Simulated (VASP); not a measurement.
# Find the fault: W, density of states at the Fermi level

W, Im-3m (no. 229), 1 atom in the cell. PBE, density of states on a second, denser mesh; PAW potentials W_sv (PBE set).

The run ends normally, but its results are wrong: Fermi level on the dense mesh 36.484 in place of 11.480 eV; states at the Fermi level 0.9176 in place of 0.4026 states/eV/atom.

The input:

INCAR:
```
  PREC = Accurate
  ENCUT = 400
  EDIFF = 1E-6
  ISMEAR = -5
  SIGMA = 0.05
  LASPH = True
  LREAL = False
  ALGO = Normal
  NELM = 120
  LWAVE = False
  LCHARG = False
  NBANDS = 15
  KPAR = 2
  GGA = PE
  LMAXMIX = 4
  NEDOS = 3001
  KSPACING_OPT = 0.14
  KPOINTS_OPT_MODE = 0
```

KPOINTS:
```
Automatic mesh
0
Gamma
  11 11 11
  0 0 0
```

POSCAR:
```
W
1.0
   -1.5823450000      1.5823450000      1.5823450000
    1.5823450000     -1.5823450000      1.5823450000
    1.5823450000      1.5823450000     -1.5823450000
W
1
Direct
    0.0000000000      0.0000000000      0.0000000000
```

Commands:
```
cat potpaw_PBE.64/W_sv/POTCAR > POTCAR
mpirun -np 2 vasp_std > vasp.out
```

## Answer

Cause: no diagonalisation on the second mesh. KPOINTS_OPT_MODE = 0 doesn't diagonalise at the extra k points, so their levels aren't eigenvalues.

Changes that mend it:
```
- KPOINTS_OPT_MODE = 0
+ KPOINTS_OPT_MODE = 1
```

The working inputs serve as the yardstick here. Their own meshes and cutoffs needn't be converged.

Timing: 3 timed runs behind this took 3.9 s to 14 min of wall time each, on 2 MPI ranks of Intel Xeon 6975P-C (Granite Rapids). Among them: PBE relaxation, 14 min. The hosts were shared, so the times are rough.
